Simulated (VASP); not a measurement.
Write the native input for VASP 6.6.1 that does the following.

```yaml
Task: relaxation of cell and atoms
Functional: RPBE
Potentials_or_basis: VASP PAW PBE potentials, release 64 (Ba_sv, O)
Cutoff: 600 eV
k_mesh: 9 × 9 × 4
Occupations: gaussian, width 0.02 eV
Spin: no spin polarisation
Further_INCAR_settings: ALGO = Fast; EDIFF = 1e-07; IBRION = 2; EDIFFG = -0.005; NSW = 90; ISIF = 3
```

The structure of BaO lies in POSCAR:

```
BaO
1.0
    3.8186334600      0.0000000000      0.0000000000
   -1.9093167300      3.3070335900      0.0000000000
    0.0000000000      0.0000000000      6.6541991900
Ba O
2 2
Direct
    0.3333333300      0.6666666700      0.2500000000
    0.6666666700      0.3333333300      0.7500000000
    0.0000000000      0.0000000000      0.5000000000
    0.0000000000      0.0000000000      0.0000000000
```

The cell comes from a database or a generator and needn't be the stable form of this composition.

One way to write it, as run:

INCAR

```
SYSTEM = BaO
PREC = Accurate
ENCUT = 600
EDIFF = 1E-7
ISMEAR = 0
SIGMA = 0.02
LREAL = .False.
LASPH = .True.
NELM = 80
ALGO = Fast
ISIF = 3
LWAVE = .False.
LCHARG = .False.
GGA = RP
IBRION = 2
NSW = 90
EDIFFG = -0.005
```

KPOINTS

```
Automatic mesh
0
Gamma
  9 9 4
  0 0 0
```

Potentials or basis: VASP PAW PBE potentials, release 64 (Ba_sv, O).

Run with:

```sh
$ cat potpaw_PBE.64/Ba_sv/POTCAR potpaw_PBE.64/O/POTCAR > POTCAR
$ mpirun -np 1 vasp_std > vasp.out
```

Results of the run:

The relaxed volume is 22.23 Å³/atom, the relaxed cell is a = 3.896 Å, b = 3.896 Å, c = 6.763 Å, α = 90.00°, β = 90.00°, γ = 120.00° and the space group after relaxing (to 0.05 Å) is P6_3/mmc (No. 194). The energy gained by relaxing is 13.8 meV/atom. The ionic steps are 7. The pressure after relaxing is 0.0 GPa and the band gap on the k mesh is 2.50 eV, indirect (least direct gap 2.62 eV).

Caveat: the PAW data sets were made with another functional, which shifts forces and pressure a little; spin-orbit coupling is left out, which moves the levels of the heavy elements; an odd mesh through Γ misses points on the zone boundary, where band edges often lie.

Run time: 5.4 min on 1 thread of Intel(R) Xeon(R) Platinum 8259CL CPU @ 2.50GHz (Skylake/Cascade Lake), with other jobs on the host, peak memory 0.28 GiB.
